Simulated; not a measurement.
Runs of the program on In. The structure is tetragonal, space group I4/mmm (No. 139). The conventional cell has a = 3.251 Å, b = 3.251 Å, c = 4.947 Å, α = 90.00°, β = 90.00°, γ = 90.00°. Around In (site symmetry 4/mmm) lie 12 In at 3.25 to 3.38 Å.

| task | level | cell | cutoff (eV) | points for each segment of the path | gap on the mesh (eV) | pressure (GPa) | relaxed volume (Å³/atom) |
| --- | --- | --- | --- | --- | --- | --- | --- |
| single point | r2SCAN0 | as given | 500 | - | none | -1.5 | - |
| relaxation of cell and atoms | B3LYP | relaxed | 420 | - | none | 0.0 | (a) |
| single point | B3LYP | as given | 420 | - | none | 4.1 | - |
| relaxation of cell and atoms | HF | relaxed | 420 | - | none | 0.0 | (c) |
| single point | r2SCAN50 | as given | 500 | - | none | -2.1 | - |
| single point | r2SCANh | as given | 500 | - | none | -1.1 | - |
| single point | HF | as given | 420 | - | none | (b) | - |
| band structure | HSE06 | as given | 420 | 4 | none | 0.1 | - |

Alike in all rows: potentials or basis built-in PAW; no spin polarisation; k mesh 6 × 6 × 6; smearing fermi-dirac 0.05 eV; the mesh is coarse, so values aren't converged.

Fill in the values left out.

(a) 28.89; (b) 6.2; (c) 30.09.

Caveats: all runs use coarse meshes; the PAW data sets come from PBE, with cores solved anew for the run's functional, which leaves a small shift of forces and pressure; the thresholds are loose for stress (some runs); the plane-wave basis is chosen anew once the cell has moved, so the energies of steps on either side of that aren't comparable (some runs); the volume moved by +11 % from the deposited cell, more than functionals usually miss (some runs); the volume moved by over 15 % (some runs); the volume moved by +15 % from the deposited cell, more than functionals usually miss (some runs); spin-orbit coupling is left out, which moves the levels of the heavy elements (some runs).

A k mesh can miss the band edges, and the runs leave out spin-orbit coupling on In.

A gap of «none» marks a metal or a gap under the smearing width.

Cost: 8 timed runs behind this took 13 s to 1.9 min of wall time each (median 16 s), on 2 threads of Arm Neoverse V1 or Arm Neoverse V2. Of these: B3LYP single point, 13 s; r2SCANh single point, 14 s; r2SCAN50 single point, 15 s; HF single point, 16 s; HF cell relaxation, 66 s; HSE06 band structure, 1.9 min. Launch command: `dft run input.yaml --threads 2 --pin off --max-ram 5632MiB --backend cpu --events-out ev --progress --plain --runs-dir out`. Each time covers all that its run computed. The hosts were shared with other jobs. The program was a development build.
